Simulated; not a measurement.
What is wrong with this input? (Ti₂C)

Someone meant to compute Ti₂C with PBE, plane waves and PAW and wrote this input.

```yaml
crystal:
  lattice:
    - [1.540698181, 0.8895225095, 4.8137698526]
    - [-1.540698181, 0.8895225095, 4.8137698526]
    - [0.0, -1.779045019, 4.8137698526]
  atoms:
    - { symbol: Ti, position: [0.24549783, 0.24549783, 0.24549783] }
    - { symbol: Ti, position: [0.75450217, 0.75450217, 0.75450217] }
    - { symbol: C, position: [0.5, 0.5, 0.5] }
basis:
  ecutwfc: 420
kpoints:
  mp_grid: { grid: [18, 18, 18] }
hamiltonian:
  xc: PW91x
scf:
  occupations: { method: gaussian, width: 0.1 }
output:
  forces: true
  stress: true
  eigenvalues: true
```

Command:

```bash
dft run input.yaml --threads 1 --pin off --max-ram 2560MiB --backend cpu --events-out ev --progress --plain --runs-dir out
```

From the log:

```text
Error: YAML parse error: error: line 15 column 7: hamiltonian.xc: unknown variant `PW91x`, expected one of `lda`, `lda-pw`, `pw92`, `pbe`, `pbesol`, `rpbe`, `revpbe`, `blyp`, `pbe0`, `revpbe0`, `b3lyp`, `b3lyp5`, `hse06`, `wpbeh`, `hiss`, `lc_wpbe`, `cam_b3lyp`, `hf`, `r2scan`, `r2scanh`, `r2scan0`, `r2scan50`
  --> <input>:15:7
   |
13 |   mp_grid: { grid: [18, 18, 18] }
14 | hamiltonian:
15 |   xc: PW91x
   |       ^ hamiltonian.xc: unknown variant `PW91x`, expected one of `lda`, `lda-pw`, `pw92`, `pbe`, `pbesol`, `rpbe`, `revpbe`, `blyp`, `pbe0`, `revpbe0`, `b3lyp`, `b3lyp5`, `hse06`, `wpbeh`, `hiss`, `lc_wpbe`, `cam_b3lyp`, `hf`, `r2scan`, `r2scanh`, `r2scan0`, `r2scan50`
16 | scf:
17 |   occupations: { method: gaussian, width: 0.1 }
   |
```

Problem. Name the fault and the cure.

Solution. The fault is a functional's name that the program doesn't know. The name isn't in the program's list. The cure is a listed name.

Fix:

```diff
 hamiltonian:
-  xc: PW91x
+  xc: pbe
```

Result of the mended run: a pressure of 0.55 GPa, a largest force of 0.003 eV/Å, no gap.

The mended run took 27 s on 1 thread of Arm Neoverse V1, with other jobs on the host, peak memory 0.57 GiB.